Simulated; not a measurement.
**BaN2: further runs on the relaxed cell**

One table from this session's results is given with a row withheld; the runs are named, their logs left out.

Computed with an electronic-structure code (DFT PBEsol, scalar-relativistic, plane waves, PAW, unless a step's input says otherwise).

1 further run of the same task is left out (set aside as unsound or not needed). Runs told in other sessions of the task aren't counted.

## The system as given

It takes space group C2/c (No. 15, monoclinic). The conventional cell has a = 7.060 Å, b = 4.356 Å, c = 7.169 Å, α = 90.00°, β = 104.81°, γ = 90.00°. Ba (site symmetry 2) has 10 N at 2.61 to 3.01 Å in its first shell of neighbours. N (site symmetry 1) has 1 N at 1.22 Å in its first shell of neighbours.

Coordinates:

```xyz
6
Lattice="3.5302 -2.1779 -0.0010 3.5302 2.1779 -0.0010 -1.8308 0.0000 6.9313" Properties=species:S:1:pos:R:3 pbc="T T T"
Ba    3.0725   -1.2909    1.7319
Ba    2.1571    1.2909    5.1975
N     2.0186    0.6314    0.3137
N     4.1264    0.6314    3.1500
N     3.2110   -0.6314    6.6157
N     1.1032   -0.6314    3.7794
```

It is the result of an earlier relaxation at this level (volume 17.76 Å³/atom; gap on the mesh: none (metal)).

The first run:

Input file input.yaml:

```yaml
crystal:
  lattice:
    - [3.494550703, -2.1558944428, -0.0009446706]
    - [3.494550703, 2.1558944428, -0.0009446706]
    - [-1.8123456314, 0.0, 6.8612909227]
  atoms:
    - { symbol: Ba, position: [0.7963620435, 0.2036379565, 0.25] }
    - { symbol: Ba, position: [0.2036379565, 0.7963620435, 0.75] }
    - { symbol: "N", position: [0.152713858, 0.4426144157, 0.0453462545] }
    - { symbol: "N", position: [0.5573855843, 0.847286142, 0.4546537455] }
    - { symbol: "N", position: [0.847286142, 0.5573855843, 0.9546537455] }
    - { symbol: "N", position: [0.4426144157, 0.152713858, 0.5453462545] }
basis:
  ecutwfc: 420
kpoints:
  mp_grid: { grid: [10, 10, 6] }
hamiltonian:
  xc: pbesol
scf:
  occupations: { method: gaussian, width: 0.1 }
output:
  forces: true
  stress: true
  eigenvalues: true
relax:
  adjacent_minimum: "off"
  f_tol: 0.01
  max_steps: 30
  cell: { stress_tol: 0.1, fix: [volume] }
```

The run is started by

```console
$ dft run input.yaml --threads 1 --pin off --max-ram 2560MiB --backend cpu --events-out ev --progress --plain --runs-dir out
```

Steps of the session up to this table: Volume × 0.97; Volume × 1.03; The cell scaled to 0.94 of its volume; Volume × 1.06; Point at V/V0 = 0.91; Volume × 1.10; Point at V/V0 = 0.88.

One of the session's tables, all rows but one given; the rest of the session is left out.

It belongs to the step «Equation of state». 

```
volume (Å³/atom)  energy above the lowest point (meV/atom)  pressure (GPa)
          15.631                                      59.6           10.21
          16.164                                      31.3            6.93
          16.697                                      13.0            4.19
          17.229                                       3.0            1.90
          17.762                                       0.0           -0.01
          18.295                                       2.7           -1.58
          18.828                                         ?               ?
          19.539                                      26.0           -4.21
```

Q: Estimate the row for volume (Å³/atom) = 18.828 from the others.

Worked estimate for «energy above the lowest point (meV/atom)». A straight line through the neighbours (18.295, 2.7) and (19.539, 26.0) gives 2.7 + (26.0 − 2.7) × (18.828 − 18.295) / (19.539 − 18.295) = 12.7; a parabola fitted to 3 rows on both sides gives 9.8.

As computed: energy above the lowest point (meV/atom): 10.2; pressure (GPa): -2.86. In «energy above the lowest point (meV/atom)» the line misses by +2.5 and the parabola by -0.4.

Caveats from the session: With holes in the anion's p shell and no spin polarisation, a magnetic state may well lie lower, so these values are doubtful.

Wall-clock times with 6 atoms in the input, where recorded: PBEsol fixed-volume relaxation (7 runs), 2.1 to 3.4 min each; PBEsol cell relaxation, 5.4 min. They ran on one thread of Arm Neoverse V1. Each time covers all that its run computed. The hosts were shared, and the program was a development build.
